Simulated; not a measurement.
# What is wrong with this input? (Zn3CdS4)

The input below was meant for crystalline Zn3CdS4, with PBE, plane waves and PAW.

```yaml
crystal:
  lattice:
    - [5.51101202, 0.0, 0.0]
    - [0.0, 5.51101202, 0.0]
    - [0.0, 0.0, 5.51101202]
  atoms:
    - { symbol: Zn, position: [0.0, 0.5, 0.5] }
    - { symbol: Zn, position: [0.5, 0.0, 0.5] }
    - { symbol: Zn, position: [0.5, 0.5, 0.0] }
    - { symbol: Cd, position: [0.0, 0.0, 0.0] }
    - { symbol: S, position: [0.26268019, 0.26268019, 0.26268019] }
    - { symbol: S, position: [0.73731981, 0.73731981, 0.26268019] }
    - { symbol: S, position: [0.26268019, 0.73731981, 0.73731981] }
    - { symbol: S, position: [0.73731981, 0.26268019, 0.73731981] }
basis:
  ecutwfc: 420
kpoints:
  mp_grid: { grid: [6, 6, 6] }
hamiltonian:
  xc: pbe
scf:
  occupations: { method: gaussian, width: 0.02 }
  max_iter: 2
  convergence: { accept_max_iter: true }
  initial_density: { chi_scale: 0, normalization: atom }
output:
  forces: true
  stress: true
  eigenvalues: true
```

Command:

```bash
dft run input.yaml --threads 2 --pin off --max-ram 4096MiB --backend cpu --events-out ev --progress --plain --runs-dir out
```

The program printed (HF is the Harris–Foulkes energy, dr2 the density residual in eV):

```text
Warning: output.stress: scf.convergence.accept_max_iter lets an SCF close with its threshold on dr2 unmet. What such a close leaves in the stress no threshold then bounds, and a free energy that looks settled does not show it. To mend it, remove scf.convergence.accept_max_iter
Pseudopotential: Zn, paw, valence charge 12, recommended cutoff 420 eV (normal)
Pseudopotential: Cd, paw, valence charge 20, recommended cutoff 420 eV (normal)
Pseudopotential: S, paw, valence charge 6, recommended cutoff 420 eV (normal)
Crystal: 8 atoms, lattice volume = 167.376 Å³
Basis set: ecut = 420 eV, 3239 PW (Γ), exchange–correlation on 80×80×80 points (8 copies of the dense FFT grid, shifted against one another)
Bands: 48, of which v1, the nominal top of the filled ones, is band 40 counted from 1 (39 counted from 0)
Symmetry: 24 space group operations
Space group: P-43m (ITA 215), of the structure as read, at distance tolerance 5.5e-5 Å
k-points: 20 of 216 (time reversal used)
Initial density: superposition of atomic densities
SCF iter   1: HF=-21827.732828 eV  Δρ=4.48e-2  dr2=5.82e0
SCF iter   2: F=-21825.506438 eV  HF=-21826.178911 eV  Δρ=2.39e-2  dr2=1.03e0
stopped at the declared iteration budget: scf.max_iter = 2 spent with dr2 = 1.0e0 eV against the standard gate 1.0e-7 eV (scf.convergence.accept_max_iter; the run is reported unconverged — every observable carries the unconverged density's error)
SCF 1 stopped at its iteration budget after 2 iterations (unconverged): F = -21825.506438 eV  dr2 = 1.03e0
SCF stopped at the declared iteration budget after 2 iterations (unconverged)
Free energy (F): -21825.506438 eV
E sigma→0 (E₀):  -21825.506438 eV
Fermi energy:    6.791246 eV
--- Forces (eV/Å), atoms counted from 1 ---
  atom   1  Zn    -0.00000000     0.00000000     0.00000000
  atom   2  Zn    -0.00000000     0.00000000    -0.00000000
  atom   3  Zn    -0.00000000    -0.00000000    -0.00000000
  atom   4  Cd    -0.00000000     0.00000000    -0.00000000
  atom   5  S      0.01038931     0.01038931     0.01038931
  atom   6  S     -0.01038931    -0.01038931     0.01038931
  atom   7  S      0.01038931    -0.01038931    -0.01038931
  atom   8  S     -0.01038931     0.01038931    -0.01038931
--- Stress (GPa, compression-positive) ---
        2.525687       0.000000       0.000000
       -0.000000       2.525687      -0.000000
        0.000000      -0.000000       2.525687
  P = ⅓ Tr σ = 2.5257 GPa (25.257 kbar)
```

Question: Which fault does the input hold?
A. A cutoff far under the potentials' need
B. No spin polarisation on a magnet
C. An unconverged density accepted at the iteration limit
D. A Hubbard U on a species that isn't in the cell
E. One k-point for a metal

Answer: C. The numbers come from a density that isn't self-consistent. The cure is a higher limit and no acceptance.

Fix (which also takes the starting density of the reference run):

```diff
 scf:
-  max_iter: 2
-  convergence: { accept_max_iter: true }
-  initial_density: { chi_scale: 0, normalization: atom }
```

Result of the mended run: a pressure of 1.97 GPa, a largest force of 0.035 eV/Å, a gap on the mesh of 1.78 eV.

Time of the mended run: 20 s on 2 threads of Arm Neoverse N1, on a shared host, peak memory 0.46 GiB.